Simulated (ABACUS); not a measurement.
# NbB2 (P6/mmm) in ABACUS: reference runs

How does NbB2 come out in PBE? The cell is run as given and disturbed.

All numbers are computed with ABACUS 3.10.1; they aren't measurements. Logs are shortened: lines on timing, memory, paths and dates and some standing lists are left out, and cuts for length are marked.

**1. Starting point**

Symmetry: P6/mmm, No. 191, hexagonal system. The conventional cell has a = 3.086 Å, b = 3.086 Å, c = 3.306 Å, α = 90.00°, β = 90.00°, γ = 120.00°. Nb (site symmetry 6/mmm) has 12 B at 2.43 Å as nearest neighbours. Around B (site symmetry -6m2) lie 3 B at 1.78 Å.

**2. Single point, PBE**

The input, INPUT:

```
INPUT_PARAMETERS
suffix              NbB2
calculation         scf
basis_type          pw
pseudo_dir          ./
symmetry            1
dft_functional      pbe
ecutwfc             82
pseudo_rcut         10
nspin               1
nbands              14
ks_solver           dav
smearing_method     fd
smearing_sigma      0.00367493
scf_thr             1e-08
scf_nmax            100
mixing_type         broyden
mixing_beta         0.7
cal_force           1
cal_stress          1
out_chg             1
out_pot             2
out_elf             1
```

The input, STRU:

```
ATOMIC_SPECIES
Nb 92.9064 Nb.upf
B 10.8100 B.upf

LATTICE_CONSTANT
1.8897261246

LATTICE_VECTORS
3.0860000000 0.0000000000 0.0000000000
-1.5430000000 2.6725543961 0.0000000000
0.0000000000 0.0000000000 3.3060000000

ATOMIC_POSITIONS
Direct

Nb
0.0
1
0.0000000000 0.0000000000 0.0000000000 1 1 1

B
0.0
2
0.6666666667 0.3333333333 0.5000000000 1 1 1
0.3333333333 0.6666666667 0.5000000000 1 1 1
```

The input, KPT:

```
K_POINTS
0
Gamma
10 10 8 0 0 0
```

Potentials or basis: PseudoDojo NC SR 0.4.1 PBE standard, plane waves.

Launch:

```console
$ OMP_NUM_THREADS=1 mpirun -np 4 abacus > log
```

running log:

```text
ABACUS v3.10.1

               Atomic-orbital Based Ab-initio Computation at UStc

 ------------------------------------------------------------------------------------

 READING GENERAL INFORMATION
                           global_out_dir = OUT.NbB2/
                           global_in_card = INPUT
                               pseudo_dir = ./
                              orbital_dir =
                                    DSIZE = 4
                                    GSIZE = 1

 READING UNITCELL INFORMATION
                                    ntype = 2
                  lattice constant (Bohr) = 1.88973
              lattice constant (Angstrom) = 1

 READING ATOM TYPE 1
                               atom label = Nb
                      L=0, number of zeta = 1
                      L=1, number of zeta = 1
                      L=2, number of zeta = 1
             number of atom for this type = 1

 READING ATOM TYPE 2
                               atom label = B
                      L=0, number of zeta = 1
                      L=1, number of zeta = 1
                      L=2, number of zeta = 1
             number of atom for this type = 2

                        TOTAL ATOM NUMBER = 3
DIRECT COORDINATES
    atom                   x                   y                   z     mag                  vx                  vy                  vz
taud_Nb1            0.0000000000        0.0000000000        0.0000000000  0.0000        0.0000000000        0.0000000000        0.0000000000
taud_B1            0.6666666667        0.3333333333        0.5000000000  0.0000        0.0000000000        0.0000000000        0.0000000000
taud_B2            0.3333333333        0.6666666667        0.5000000000  0.0000        0.0000000000        0.0000000000        0.0000000000

                          Volume (Bohr^3) = 184.002
                             Volume (A^3) = 27.2662

 Lattice vectors: (Cartesian coordinate: in unit of a_0)
               +3.086                  +0                  +0
               -1.543            +2.67255                  +0
                   +0                  +0              +3.306
 Reciprocal vectors: (Cartesian coordinate: in unit of 2 pi/a_0)
            +0.324044           +0.187087                  -0
                   -0           +0.374174                  -0
                   +0                  -0            +0.30248
 The esolver type has been set to : ksdft_pw

                PAO radial cut off (Bohr) = 10

 Read in pseudopotential file is Nb.upf
                     pseudopotential type = NC
          exchange-correlation functional = PBE
                 nonlocal core correction = 1
                        valence electrons = 13
                                     lmax = 2
                           number of zeta = 4
                     number of projectors = 6
                           L of projector = 0
[... 5 lines left out ...]
                PAO radial cut off (Bohr) = 10

 Read in pseudopotential file is B.upf
                     pseudopotential type = NC
          exchange-correlation functional = PBE
                 nonlocal core correction = 1
                        valence electrons = 3
                                     lmax = 1
                           number of zeta = 2
                     number of projectors = 4
                           L of projector = 0
                           L of projector = 0
                           L of projector = 1
                           L of projector = 1
     initial pseudo atomic orbital number = 18

 SETUP THE ELECTRONS NUMBER
            electron number of element Nb = 13
      total electron number of element Nb = 13
             electron number of element B = 3
       total electron number of element B = 6
            AUTOSET number of electrons:  = 19
                           occupied bands = 10
                                   NBANDS = 14
                                   NLOCAL = 27

%%%%%%%%%%%%%%%%%%%%%%%%%%%%%%%%%%%%%%%%%%%%%%%%%%%%%%%%%%%%%%%%%%%%%%%%%%%%%%%%%%%%%%%%%%%%%%%%%%%%%%%%%%
 Warning: the number of valence electrons in pseudopotential > 5 for Nb: [Kr] 4d4 5s1
 Pseudopotentials with additional electrons can yield (more) accurate outcomes, but may be less efficient.
 If you're confident that your chosen pseudopotential is appropriate, you can safely ignore this warning.
%%%%%%%%%%%%%%%%%%%%%%%%%%%%%%%%%%%%%%%%%%%%%%%%%%%%%%%%%%%%%%%%%%%%%%%%%%%%%%%%%%%%%%%%%%%%%%%%%%%%%%%%%%

 SETUP THE PLANE WAVE BASIS
 energy cutoff for charge/potential (unit:Ry) = 328
            fft grid for charge/potential = [ 36, 36, 40 ]
                        fft grid division = [ 1, 1, 1 ]
        big fft grid for charge/potential = [ 36, 36, 40 ]
                                     nbxx = 12960
                                     nrxx = 12960

 SETUP PLANE WAVES FOR CHARGE/POTENTIAL
                    number of plane waves = 18409
                         number of sticks = 769

 PARALLEL PW FOR CHARGE/POTENTIAL
     PROC   COLUMNS(POT)             PW
        1            192           4602
        2            193           4603
        3            193           4603
        4            191           4601
 --------------- sum -------------------
        4            769          18409
[... 80 lines left out ...]
       5 -0.40000000  0.40000000  0.00000000  0.0075       4
       6  0.50000000  0.50000000  0.00000000  0.0037       5
[... 22 lines left out ...]
      29  0.00000000  0.00000000  0.25000000  0.0025     200
      30 -0.10000000  0.10000000  0.25000000  0.0150     201
[... 40 further k points ...]

                               nkstot now = 70
[... K-POINTS DIRECT COORDINATES: 70 rows ...]

           k-point number in this process = 70
       minimum distributed K point number = 70
[... stars of the k points ...]

[... K-POINTS CARTESIAN COORDINATES: 70 rows ...]

[... K-POINTS DIRECT COORDINATES: 70 rows ...]

 SETUP PLANE WAVES FOR WAVE FUNCTIONS
     energy cutoff for wavefunc (unit:Ry) = 82
              fft grid for wave functions = [ 36, 36, 40 ]
                    number of plane waves = 3357
                         number of sticks = 253

 PARALLEL PW FOR WAVE FUNCTIONS
     PROC   COLUMNS(POT)             PW
        1             63            839
        2             63            839
        3             63            839
        4             64            840
 --------------- sum -------------------
        4            253           3357

 SETUP NONLOCAL PSEUDOPOTENTIALS IN PLANE WAVE BASIS
 Nb non-local projectors:
 projector 1 L=0
 projector 2 L=0
 projector 3 L=1
 projector 4 L=1
 projector 5 L=2
 projector 6 L=2
 B non-local projectors:
 projector 1 L=0
 projector 2 L=0
 projector 3 L=1
 projector 4 L=1
      TOTAL NUMBER OF NONLOCAL PROJECTORS = 34

 Init Non-Local PseudoPotential table :
 Init Non-Local-Pseudopotential done.

                                     npwx = 578

 Make real space PAO into reciprocal space.
       max mesh points in Pseudopotential = 1001
     dq(describe PAO in reciprocal space) = 0.01
                                    max q = 1091

 number of pseudo atomic orbitals for Nb is 4
WARNING: norm of atomic wavefunction # 3 of atomic type Nb is 0.999884, renormalized
WARNING: norm of atomic wavefunction # 4 of atomic type Nb is 0.999302, renormalized

 number of pseudo atomic orbitals for B is 2
WARNING: norm of atomic wavefunction # 2 of atomic type B is 0.999877, renormalized

 -------------------------------------------
 SELF-CONSISTENT
 -------------------------------------------
                                 init_chg = atomic

 PW ALGORITHM --------------- ION=   1  ELEC=   1--------------------------------

 Density error is 0.854615446601
                          Error Threshold = 0.01
----------------------------------------------------------
     Energy           Rydberg                 eV
----------------------------------------------------------
 E_KohnSham     -136.1329539254      -1852.1838589572
 E_Harris       -141.2993588267      -1922.4764037899
 E_Fermi        1.4394787301         19.5851128792
----------------------------------------------------------
[... 63 lines left out ...]
 Density error is 4.29275073627e-09
                          Error Threshold = 2.89323393256e-09
----------------------------------------------------------
     Energy           Rydberg                 eV
----------------------------------------------------------
 E_KohnSham     -136.4949852105      -1857.1095472884
 E_KS(sigma->0) -136.4946227391      -1857.1046156124
 E_Harris       -136.4946497627      -1857.1049832866
 E_band         -0.8789804838        -11.9591430099
 E_one_elec     -6.2191463535        -84.6158271029
 E_Hartree      15.6143080712        212.4435600959
 E_xc           -31.2751938591       -425.5208425380
 E_Ewald        -114.6142281264      -1559.4065743915
 E_entropy(-TS) -0.0007249427        -0.0098633519
 E_descf        0.0000000000         0.0000000000
 E_exx          0.0000000000         0.0000000000
 E_Fermi        1.3856091391         18.8521794928
----------------------------------------------------------

 charge density convergence is achieved
 final etot is -1857.1095473 eV
 EFERMI = 18.852179493 eV
The vacuum level is 12.218887086 eV

 STATE ENERGY(eV) AND OCCUPATIONS    NSPIN == 1
 1/70 kpoint (Cartesian) = 0.0000 0.0000 0.0000 (566 pws)
       1       -36.8766     0.00250000
       2       -13.0787     0.00250000
       3       -12.6067     0.00250000
       4       -12.6067     0.00250000
       5        4.49994     0.00250000
       6        14.5243     0.00250000
       7        14.5243     0.00250000
       8        14.5490     0.00250000
       9        15.6858     0.00250000
      10        20.1599    1.09385e-14
      11        20.1599    1.09385e-14
      12        22.0313    6.09050e-31
      13        22.0313    6.09050e-31
      14        23.2435    1.79965e-41
[... 66 lines left out ...]
       1       -36.7821     0.00750000
       2       -13.3834     0.00750000
       3       -12.9429     0.00750000
       4       -12.7869     0.00750000
       5        8.27389     0.00750000
       6        9.02602     0.00750000
       7        13.5953     0.00750000
       8        14.3771     0.00750000
       9        14.5972     0.00750000
      10        19.2185    4.93272e-06
      11        20.6185    3.41298e-18
      12        21.5027    7.13145e-26
      13        22.1033    4.32457e-31
      14        24.9614    6.46896e-56

[... levels at 64 further k points ...]

------------------------------------------------------------------------------------------
 TOTAL-FORCE (eV/Angstrom)
------------------------------------------------------------------------------------------
                       Nb1         0.0000000000         0.0000000000         0.0000000000
                        B1         0.0000000000         0.0000000000         0.0000000000
                        B2         0.0000000000         0.0000000000         0.0000000000
------------------------------------------------------------------------------------------

----------------------------------------------------------------
 TOTAL-STRESS (KBAR)
----------------------------------------------------------------
        66.1062581816         0.0000000000         0.0000000000
         0.0000000000        66.1062581805         0.0000000000
         0.0000000000         0.0000000000        60.8003376909
----------------------------------------------------------------
 TOTAL-PRESSURE: 64.337618 KBAR

 --------------------------------------------
 !FINAL_ETOT_IS -1857.1095472883555431 eV
 --------------------------------------------
```

Run time: 10 s. Hardware: 4 MPI ranks of Intel Xeon Platinum 8375C at 2.90GHz (Ice Lake), shared host; peak memory 0.24 GiB.

What came out:

```yaml
Free_energy: -1857.1095 eV
Pressure: 6.4 GPa
Band_gap_on_the_k_mesh: none (metal or under the smearing width)
```

Levels at points of the mesh, in eV from the Fermi level:
```csv
k point,band 5,band 6,band 7,band 8,band 9,band 10,band 11,band 12,band 13
"(0.00, 0.00, 0.00)",-14.35,-4.33,-4.33,-4.30,-3.17,1.31,1.31,3.18,3.18
"(0.50, 0.50, 0.00)",-10.58,-9.83,-5.26,-4.48,-4.25,0.37,1.77,2.65,3.25
"(0.00, 0.00, 0.50)",-12.00,-8.62,-1.96,-1.96,-1.74,-1.74,-1.15,-1.15,0.65
"(0.50, 0.50, 0.50)",-11.41,-8.20,-6.29,-5.84,-3.39,2.19,3.02,3.66,5.12
```

Caveat: there are fewer bands than atomic start orbitals, so a level may be missed at k points of high symmetry.

**3. Single point, PBE (atoms moved at random, drawn with an rms of 0.05 Å)**

Changes to INPUT since step 2:

```diff
@@ -20,4 +20,2 @@
 cal_stress          1
-out_chg             1
-out_pot             2
-out_elf             1
+kpar                4
```

The input, STRU:

```
ATOMIC_SPECIES
Nb 92.9064 Nb.upf
B 10.8100 B.upf

LATTICE_CONSTANT
1.8897261246

LATTICE_VECTORS
3.0860000000 0.0000000000 0.0000000000
-1.5430000000 2.6725543961 0.0000000000
0.0000000000 0.0000000000 3.3060000000

ATOMIC_POSITIONS
Direct

Nb
0.0
1
-0.0018930000 -0.0058310000 0.0104350000 1 1 1

B
0.0
2
0.6603580000 0.3300920000 0.4948110000 1 1 1
0.3403960000 0.6555260000 0.5180550000 1 1 1
```

KPT is that of step 2.

Potentials or basis: PseudoDojo NC SR 0.4.1 PBE standard, plane waves.

Launch:

```console
$ OMP_NUM_THREADS=1 mpirun -np 4 abacus > log
```

Run time: 42 s. Hardware: 4 MPI ranks of Intel Xeon Platinum 8375C at 2.90GHz (Ice Lake), shared host; peak memory 0.52 GiB.

The run converged, but a check on its numbers failed (symmetry, net force, bounds or a known fault of this set-up), so they aren't taken as properties of the crystal.

Caveat: a filled level was missed at some k points.
